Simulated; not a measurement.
**B6P: properties at the relaxed cell**

An exercise on one series of results from a longer session: the logs are not shown, and one member is left open.

Computed with an electronic-structure code (DFT r2SCAN, scalar-relativistic, plane waves, PAW, unless a step's input says otherwise).

### The structure to begin with

It takes space group R-3m (No. 166, trigonal). Conventional cell: a = 5.980 Å, b = 5.980 Å, c = 11.829 Å, α = 90.00°, β = 90.00°, γ = 120.00°. Around B (site symmetry m) lie 5 B at 1.75 to 1.80 Å and 1 P at 1.91 Å. Around B (site symmetry m) lie 6 B at 1.74 to 1.88 Å. P (site symmetry 3m) has 3 B at 1.91 Å in its first shell of neighbours.

Structure file:

```cif
data_structure
_symmetry_space_group_name_H-M 'P 1'
_symmetry_Int_Tables_number 1
_cell_length_a 5.2409
_cell_length_b 5.2409
_cell_length_c 5.2409
_cell_angle_alpha 69.568
_cell_angle_beta 69.568
_cell_angle_gamma 69.568
_cell_volume 122.10
loop_
_atom_site_label
_atom_site_type_symbol
_atom_site_fract_x
_atom_site_fract_y
_atom_site_fract_z
_atom_site_occupancy
B1 B 0.18390 0.71751 0.18390 1
B2 B 0.18390 0.18390 0.71751 1
B3 B 0.71751 0.18390 0.18390 1
B4 B 0.28249 0.81610 0.81610 1
B5 B 0.81610 0.28249 0.81610 1
B6 B 0.81610 0.81610 0.28249 1
B7 B 0.01277 0.32656 0.01277 1
B8 B 0.01277 0.01277 0.32656 1
B9 B 0.32656 0.01277 0.01277 1
B10 B 0.67344 0.98723 0.98723 1
B11 B 0.98723 0.67344 0.98723 1
B12 B 0.98723 0.98723 0.67344 1
P1 P 0.40515 0.40515 0.40515 1
P2 P 0.59485 0.59485 0.59485 1
```

It goes back to an entry of the Materials Project.

This cell was relaxed beforehand with the same method: volume 8.72 Å³/atom, gap on the mesh 2.67 eV.

The first run:

input.yaml reads:

```yaml
crystal:
  lattice:
    - [2.959647875, 1.7087534974, 3.9033079599]
    - [-2.959647875, 1.7087534974, 3.9033079599]
    - [0.0, -3.4175069947, 3.9033079599]
  atoms:
    - { symbol: B, position: [0.1838985755, 0.7175135916, 0.1838985755] }
    - { symbol: B, position: [0.1838985755, 0.1838985755, 0.7175135916] }
    - { symbol: B, position: [0.7175135916, 0.1838985755, 0.1838985755] }
    - { symbol: B, position: [0.2824864084, 0.8161014245, 0.8161014245] }
    - { symbol: B, position: [0.8161014245, 0.2824864084, 0.8161014245] }
    - { symbol: B, position: [0.8161014245, 0.8161014245, 0.2824864084] }
    - { symbol: B, position: [0.0127738096, 0.3265608291, 0.0127738096] }
    - { symbol: B, position: [0.0127738096, 0.0127738096, 0.3265608291] }
    - { symbol: B, position: [0.3265608291, 0.0127738096, 0.0127738096] }
    - { symbol: B, position: [0.6734391709, 0.9872261904, 0.9872261904] }
    - { symbol: B, position: [0.9872261904, 0.6734391709, 0.9872261904] }
    - { symbol: B, position: [0.9872261904, 0.9872261904, 0.6734391709] }
    - { symbol: P, position: [0.4051451085, 0.4051451085, 0.4051451085] }
    - { symbol: P, position: [0.5948548915, 0.5948548915, 0.5948548915] }
basis:
  ecutwfc: 500
kpoints:
  mp_grid: { grid: [6, 6, 6] }
hamiltonian:
  xc: r2scan
scf:
  occupations: { method: gaussian, width: 0.02 }
output:
  forces: true
  stress: true
  eigenvalues: true
relax:
  adjacent_minimum: "off"
  f_tol: 0.01
  max_steps: 30
  cell: { stress_tol: 0.1, fix: [volume] }
```

Run with:

```
$ dft run input.yaml --threads 4 --pin off --max-ram 10240MiB --backend cpu --events-out ev --progress --plain --runs-dir out
```

Among the steps run: The cell scaled to 0.97 of its volume; The cell scaled to 1.03 of its volume; The cell scaled to 0.94 of its volume; The cell scaled to 1.06 of its volume; Point at V/V0 = 0.91; The cell scaled to 1.10 of its volume; The cell scaled to 0.88 of its volume.

One table of the session follows, with a row left open; its other results are not shown here.

It belongs to the step «Fit of the equation of state». 

| volume (Å³/atom) | energy above the lowest point (meV/atom) | pressure (GPa) | gap on the mesh (eV) |
| --- | --- | --- | --- |
| 7.675 | 98.3 | 33.18 | 2.70 |
| 7.937 | ? | ? | ? |
| 8.198 | 22.2 | 14.29 | 2.72 |
| 8.460 | 5.3 | 6.65 | 2.72 |
| 8.722 | 0.0 | 0.00 | 2.67 |
| 8.983 | 4.8 | -5.78 | 2.63 |
| 9.245 | 18.5 | -10.81 | 2.59 |
| 9.594 | 48.4 | -16.49 | 2.53 |

**Question.** Estimate the row for volume (Å³/atom) = 7.937.

Worked estimate for «energy above the lowest point (meV/atom)». A straight line through the neighbours (7.675, 98.3) and (8.198, 22.2) gives 98.3 + (22.2 − 98.3) × (7.937 − 7.675) / (8.198 − 7.675) = 60.2; a parabola fitted to 3 rows on both sides gives 53.1.

As computed: energy above the lowest point (meV/atom): 52.6; pressure (GPa): 23.07; gap on the mesh (eV): 2.71. In «energy above the lowest point (meV/atom)» the line misses by +7.6 and the parabola by +0.5.

Wall time of the runs with 14 atoms in the input, where recorded: r2SCAN fixed-volume relaxation (7 runs), 23 to 32 s each; r2SCAN cell relaxation, 30 s. They ran on 4 threads of Intel Xeon at 2.7 GHz. Each time covers all that its run computed. The hosts were shared, and the program was a development build.
